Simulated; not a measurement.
## Calculated with an electronic-structure code: BaTe, settings compared

The input file (plane waves):

```yaml
crystal:
  lattice:
    - [0.0, 3.529313, 3.529313]
    - [3.529313, 0.0, 3.529313]
    - [3.529313, 3.529313, 0.0]
  atoms:
    - { symbol: Ba, position: [0.0, 0.0, 0.0] }
    - { symbol: Te, position: [0.5, 0.5, 0.5] }
  symmetry: { tolerance: 0.0003 }
kpoints:
  mp_grid: { grid: [5, 5, 5], shift: [0, 0, 0] }
magnetization:
  spin_polarized: false
scf:
  occupations: { method: fermi_dirac }
hamiltonian:
  pseudopotentials: { kind: paw }
  xc: pbe
basis:
  ecutwfc: 420
output:
  forces: true
  stress: true
  eigenvalues: true
```

Run with:

```bash
dft run input.yaml --threads 1 --pin off --max-ram 2560MiB --backend cpu --events-out ev --progress --plain --runs-dir out
```

Origin of the cell: a database entry, scaled a little.

The smearing width isn't typed, so it takes its default of 0.1 eV.

Output of this run (shortened):

```
Pseudopotentials: kind: paw
Pseudopotential: Ba, paw, valence charge 10, recommended cutoff 420 eV (normal), Ba.paw
Pseudopotential: Te, paw, valence charge 16, recommended cutoff 420 eV (normal), Te.paw
Functional definition: PBE
  exchange = pbe_x(kappa = kappa, mu = beta*pi^2/3)
  correlation = pbe_c(beta = beta)
Crystal: 2 atoms, lattice volume = 87.923 Å³
Basis set: ecut = 420 eV, 1759 PW (Γ), exchange–correlation on 72×72×72 points (8 copies of the dense FFT grid, shifted against one another)
Bands: 17, of which v1, the nominal top of the filled ones, is band 13 counted from 1 (12 counted from 0)
Symmetry: 48 space group operations
Space group: Fm-3m (ITA 225), of the structure as read, at distance tolerance 1.3e-3 Å
k-points: 10 of 125
[… 4 lines left out …]
Initial density: superposition of atomic densities (neutral atoms: chi_scale 0, normalization atom), corrected by the library's trained network
Functional: x = pbe(κ = 0.804, μ = 0.219515), c = pbe(β = 0.066725)
SCF iter   1: F=—  HF=-12933.136951 eV  Δρ=6.62e-4  dr2=1.02e-3
SCF iter   2: F=—  HF=-12933.136322 eV  Δρ=1.84e-4  dr2=2.11e-5
SCF iter   3: F=—  HF=-12933.136368 eV  Δρ=8.26e-5  dr2=3.31e-6
SCF iter   4: F=-12933.136383 eV  HF=-12933.136383 eV  Δρ=1.18e-5  dr2=6.80e-8
SCF iter   5: F=-12933.136383 eV  HF=-12933.136383 eV  Δρ=1.47e-6  dr2=2.58e-9
SCF iter   6: F=-12933.136383 eV  HF=-12933.136383 eV  Δρ=3.49e-7  dr2=7.34e-11
SCF 1 converged in 6 iterations: F = -12933.136383 eV  dr2 = 7.34e-11
SCF converged after 6 iterations
Free energy (F): -12933.136383 eV
Harris-Foulkes:  -12933.136383 eV  (|F-HF|=2.36e-10)
Internal energy: -12933.136352 eV  (E = F + TS)
E sigma→0 (E₀):  -12933.136368 eV
Entropy (-TS):   -0.000031 eV (-0.015 meV/atom)
Fermi energy:    6.997098 eV
--- Per-component energies (eV) ---
  E_band       = -340.412001
  E_kinetic    = 349.085800
  E_local      = -1874.803579  (includes V_loc(G=0)·N_el)
  E_nonlocal   = -252.971730
  E_hartree    = 1047.894598
  E_xc         = -293.010845
  E_vxc        = -240.601015  (∫ρ·V_xc dr)
  E_paw        = -9888.779693  (= ΣΔE_a)
  E_vpaw       = -416.910653  (= ΣTr[D̂ρ^β])
  E_aug_tail   = -0.000176  (compensation charges beyond the density's cutoff)
  E_ewald      = -2020.550727
  E_smearing   = -0.000031  (= −TS)
  Σ components = -12933.136383   (vs F -12933.136383, Δ=0.00e0)
--- Forces (eV/Å), atoms counted from 1 ---
  atom   1  Ba    -0.000000     0.000000     0.000000
  atom   2  Te     0.000000    -0.000000     0.000000
  max |Σ_I F_I| component: 0.0 eV/Å
--- Stress (GPa, compression-positive) ---
        0.083168       0.000000       0.000000
       -0.000000       0.083168      -0.000000
        0.000000       0.000000       0.083168
  P = ⅓ Tr σ = 0.0832 GPa (0.832 kbar)
```

The same input was run again with these changes:

1. `scf.initial_density.chi_scale` default → 0.0; `hamiltonian.xc` pbe → rpbe; `crystal.symmetry` { tolerance: 0.0003 } → { detect: false }
2. `kpoints.mp_grid.shift` [0, 0, 0] → [0.5, 0.5, 0.5]; `scf.occupations.method` fermi_dirac → methfessel_paxton; `scf.occupations.width` default → 0.025; `kpoints.mp_grid.grid` [5, 5, 5] → [3, 3, 3]
3. `hamiltonian.xc` pbe → r2scan
4. `total_charge` default → 4; `scf.max_iter` default → 75

| run | end | SCF iterations | P (GPa) | max force component (eV/Å) | moment (μB) | ΔE(σ→0) (meV/atom) |
| --- | --- | --- | --- | --- | --- | --- |
| base | converged | 6 | 0.08 | 0.000 | – | 0 |
| 1 | converged | 7 | 1.30 | 0.000 | – | – |
| 2 | converged | 5 | 0.03 | 0.000 | – | -4.72 |
| 3 | converged | 6 | 0.07 | 0.000 | – | – |
| 4 | converged | 9 | – | 0.000 | – | – |

Energies are compared only where functional, datasets, charge and starting cell are the same.

Not properties of the system: run 2 (too coarse or loose: `kpoints.mp_grid.grid` = [3, 3, 3]), run 4 (a charge that the system can't hold).

Caveats of the base run: no spin-orbit coupling, though heavy elements are present.

Run 1: forces of this functional can be a tenth off on datasets made under PBE.
Run 2: the k mesh keeps only part of the crystal's symmetry.
Run 3: the cutoff lies below the datasets' advice.
Run 4: charged cell with a uniform background, whose pressure depends on convention; the k mesh is coarse if the cell is a metal.

The base run took 1.7 s on 1 thread of Intel(R) Xeon(R) Platinum 8259CL CPU @ 2.50GHz (Skylake/Cascade Lake), on a shared host, peak memory 0.36 GiB, from the program's own first density.
